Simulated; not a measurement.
## AgI: frozen-core PAW against all-electron methods

```
CELL_PARAMETERS angstrom
4.59522 0.00000 0.00000
0.00000 4.59522 0.00000
0.00000 0.00000 6.01993
ATOMIC_POSITIONS crystal
Ag 0.00000 0.00000 0.00000
Ag 0.50000 0.50000 0.00000
I 0.50000 0.00000 0.30000
I 0.00000 0.50000 0.70000
```

Atom numbers follow the list: Ag1, Ag2, I3, I4.

The cell is COD entry 1509387, as deposited and not checked against the literature; nothing was relaxed. The listed cell was then made from it by scaling, straining or moving an atom.

Spin–orbit coupling is left out, though it moves levels of the heavy atoms by tenths of an eV or more.

Levels of theory: DFT, PBEsol, PAW with the program's default frozen-core files, scalar-relativistic; DFT, PBEsol, all-electron LAPW, scalar-relativistic.

For PAW: a Γ-centred 5×5×4 k mesh, Fermi–Dirac smearing of 0.01 eV, cutoff 420 eV, no spin polarisation; the PAW files were made with PBE, and the program remakes their frozen cores for this functional. LAPW targets a basis error of 1 meV/atom. The runs share mesh, smearing and spin set-up. Plane-wave (PAW) pressures include the program's estimate of the Pulay term.

Stress and pressure are positive in compression.

The change that made this cell: volume scaled by 1.01.

PAW results:

```csv
quantity,PAW
pressure (GPa),-2.51
stress xx (GPa),-2.71
stress zz (GPa),-2.11
"force on I3, z (eV/Å)",-0.534
band gap (eV),1.181
```

(1) What does all-electron LAPW give for the same quantities?

Answers

(1) 
```tsv
quantity	LAPW
pressure (GPa)	-2.50
stress xx (GPa)	-2.70
stress zz (GPa)	-2.10
force on I3, z (eV/Å)	-0.533
band gap (eV)	1.182
```

Cost: of two timed runs behind this (inputs of 4 atoms), the shorter took 8.1 s of wall time and the longer 48 s, on one thread of Arm Neoverse V1. Launch command: `dft run input.yaml --threads 1 --pin off --max-ram 6144MiB --backend cpu --events-out ev --progress --plain --runs-dir out`. The hosts were shared, and the program was a development build.
